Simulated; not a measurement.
**Strain and the gap of BaO2 (I4/mmm)**

A 3-atom cell of BaO2 (I4/mmm) from a materials database, relaxed with r2SCAN. It is tetragonal, I4/mmm (No. 139); conventional cell a = 3.810 Å, c = 6.856 Å, 16.59 Å³ an atom. Around Ba lie 10 O at 2.69–2.79 Å; around O lie 1 O at 1.48 Å and 5 Ba at 2.69–2.79 Å.

The axes x, y and z are those of this cell:
```xyz
3
Lattice="-1.9052 1.9052 3.4281 1.9052 -1.9052 3.4281 1.9052 1.9052 -3.4281" Properties=species:S:1:pos:R:3 pbc="T T T"
Ba    0.0000    0.0000    0.0000
O     0.0000    0.0000    2.6880
O     0.0000    0.0000    4.1682
```

Unstrained: With PBE the gap is 2.271 eV and direct, at M. The r2SCAN gap is direct at M: 2.691 eV. The HSE06 gap is direct at M: 3.817 eV. Meshes: PBE 10×10×10, r2SCAN 10×10×10, HSE06 6×6×6. Strains are changes of length per length. After each strain the atoms were relaxed again with r2SCAN within the symmetry that the strain leaves, so tilts or polar shifts that break it weren't tested; points keep the names that they have in the unstrained zone. Calculated for a static, non-magnetic cell.

Changes of the least gap in eV (an overlap counts as a negative gap):
```json
{"strain": "isotropic -5.95 % on every length", "volume change (%)": "-16.8", "space group": "I4/mmm", "PBE": "-0.067", "r2SCAN": "-0.020", "HSE06": "-0.029", "energy rise, r2SCAN (meV/atom)": "161.4"}
{"strain": "uniaxial +0.42 % along x", "volume change (%)": "+0.4", "space group": "Immm", "PBE": "-0.012", "r2SCAN": "-0.013", "HSE06": "-0.014", "energy rise, r2SCAN (meV/atom)": "0.1"}
{"strain": "biaxial -4.57 % in x and y, z held", "volume change (%)": "-8.9", "space group": "I4/mmm", "PBE": "+0.160", "r2SCAN": "+0.204", "HSE06": "+0.198", "energy rise, r2SCAN (meV/atom)": "54.0"}
{"strain": "isotropic +5.9 % on every length", "volume change (%)": "+18.8", "space group": "I4/mmm", "PBE": "-0.072", "r2SCAN": "-0.105", "HSE06": "-0.124", "energy rise, r2SCAN (meV/atom)": "101.6"}
```

Isotropic -5.95 % on every length. HSE06: the gap goes from 3.817 to 3.788 eV (-0.029 eV). Stress change with r2SCAN, compression positive: xx +22.46, yy +22.46, zz +21.21 GPa. For HSE06, dE_g/d ln V = 0.2 eV over this step.

Uniaxial +0.42 % along x, other directions held. HSE06: the gap goes from 3.817 to 3.803 eV (-0.014 eV). Stress change with r2SCAN, compression positive: xx -0.57, yy -0.29, zz -0.14 GPa.

Biaxial -4.57 % in x and y, z held. HSE06: the gap goes from 3.817 to 4.015 eV (+0.198 eV). Stress change with r2SCAN, compression positive: xx +13.09, yy +13.09, zz +3.45 GPa.

Isotropic +5.9 % on every length. HSE06: the gap goes from 3.817 to 3.693 eV (-0.124 eV). Stress change with r2SCAN, compression positive: xx -9.49, yy -9.49, zz -7.67 GPa. For HSE06, dE_g/d ln V = -0.7 eV over this step.

Spin-orbit coupling is left out.

The meshes of the hybrids are coarse, so their gaps aren't converged to the digits shown.

Wall-clock times with 3 atoms in the input: PBE single point (5 runs), 2.2 to 4.5 s each; r2SCAN single point (5 runs), 4.8 to 8.1 s each; HSE06 single point (5 runs), 72 to 97 s each. They ran on 4 threads of Arm Neoverse V2. Launch command: `dft run input.yaml --threads 4 --pin off --max-ram 4608MiB --backend cpu --events-out ev --progress --plain --runs-dir out`. The times give a sense of scale, and aren't a controlled comparison. The hosts were shared, and the program was a development build.
